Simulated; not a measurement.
Trial structure of La3AlN, not yet relaxed:

```xyz
5
Lattice="5.7999 0.0000 0.0000 -2.8999 5.0228 0.0000 0.0000 0.0000 4.0197" Properties=species:S:1:pos:R:3 pbc="T T T"
La    4.2815    0.8766    3.4996
La    2.8999    3.2696    3.4996
La    1.5184    0.8766    3.4996
Al    0.0000    0.0000    0.8016
N     0.0000    0.0000    3.5853
```

Theory: DFT PBE, scalar-relativistic, plane waves, PAW. Plane waves to 420 eV, a k mesh through Γ of 3×3×4 on the computed 5-atom cell and Gaussian smearing (0.10 eV); no spin polarisation.

Formation energies are uncorrected and refer to the elements' standard structures at the same level (N₂ as a molecule).

Question: How far from equilibrium is it?

Answer: The pressure is 102.1 GPa (the mean over three directions, positive in compression), the largest force is 65.78 eV/Å, and the energy is +5.75 eV/atom against the elements. The shortest distance is 1.24 Å, so close that the PAW spheres overlap strongly and these values are rough.

Question: How much does it gain on relaxing, and where does it end?

Answer: Relaxing gains about 5.7 eV/atom (the start's value is from the coarse mesh, so the gain is rough) in 26 ionic steps and ends at +0.08 eV/atom on the finer mesh. The symmetry goes from P3m1 (No. 156) to P-6m2 (No. 187). The volume per atom grows by 96.5 %, from 23.4 to 46.0 Å³. The shortest distance goes from 1.24 Å (Al–N) to 2.01 Å (Al–N). Conventional cell: a = 8.125 Å, c = 4.025 Å. La has 1 N at 2.31 Å, 2 Al at 3.06 Å and 6 La at 4.00–4.13 Å; around Al lie 2 N at 2.01 Å and 6 La at 3.06 Å; N has 2 Al at 2.01 Å and 3 La at 2.31 Å.

The last run used a 6×6×10 mesh (in the run's order of axes) for its 5-atom cell and Gaussian smearing of 0.10 eV. The cell is a metal run without spin; a magnetic state may lie lower. The relaxation can't lower the symmetry of the start. A structure relaxed within its symmetry needn't be a true minimum. Another cell of La3AlN relaxed alike, in Pm-3m (a Materials Project cell), lies 0.83 eV/atom lower, so this cell isn't the stable form at this level.

Wall time of the runs with 5 atoms in the input, where recorded: PBE single point, 17 s; PBE cell relaxation (3 runs), 2.2 to 7.2 min each. They ran on one thread of Intel Xeon at 2.5 GHz (Skylake/Cascade Lake). Launch command: `dft run input.yaml --threads 1 --pin off --max-ram 2560MiB --backend cpu --events-out ev --progress --plain --runs-dir out`. This isn't a like-for-like benchmark. The hosts were shared, so the times are rough. The program was a development build.
